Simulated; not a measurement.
TiAl under changes of volume

One of the cells (16.653 Å³/atom); the others are scaled copies at fixed shape and fractional positions:

```xyz
2
Lattice="2.8673 0.0000 0.0000 -1.4336 2.4831 0.0000 0.0000 0.0000 4.6781" Properties=species:S:1:pos:R:3 pbc="T T T"
Ti    0.0000    0.0000    0.0000
Al    0.0000    1.6554    2.3390
```

The cell comes from a database or a generator and needn't be the stable form of this composition.

| Property | Result |
| --- | --- |
| Program | unnamed code |
| Functional | r2SCAN |
| Potentials or basis | all-electron LAPW, scalar-relativistic |
| Cutoff | 225 eV (chosen from the basis error) |
| Basis error allowed | 0.001 eV/atom |
| k mesh | 11 × 11 × 6 |
| Occupations | fermi-dirac, width 0.05 eV |
| Spin | no spin polarisation |

| volume (Å³/atom) | energy over the lowest point (meV/atom) | pressure (GPa) |
| --- | --- | --- |
| 15.654 | ? | ? |
| 15.987 | 5.30 | 3.8 |
| 16.320 | 0.14 | 1.3 |
| 16.653 | 0.00 | -1.0 |
| 16.986 | 4.41 | -3.1 |
| 17.320 | 12.95 | -5.0 |
| 17.653 | 25.28 | -6.8 |

What does the run at 15.654 Å³/atom give?

Energy over the lowest point 15.95 meV/atom; pressure 6.6 GPa.

Worked out: A Birch-Murnaghan fit of order 3 (a polynomial in V^(-2/3)) to the other rows has its minimum at 16.50 Å³/atom with B0 = V·E''(V) = 113 GPa and B' = 3.7 at fixed shape and positions, which overstates the stiffness. It gives 15.95 meV/atom at 15.654 Å³/atom, against the run's 15.95, and -dE/dV = 6.5 GPa, against 6.6.

Energies are extrapolated to zero smearing.

Cost: 7 timed runs behind this (r2SCAN single point; inputs of 2 atoms) needed 15 to 20 s of wall time each (median 16 s), on one thread of Intel Xeon at 2.7 GHz. Launch command: `dft run input.yaml --threads 1 --pin off --max-ram 3072MiB --backend cpu --events-out ev --progress --plain --runs-dir out`. The hosts were shared with other jobs. The program was a development build.
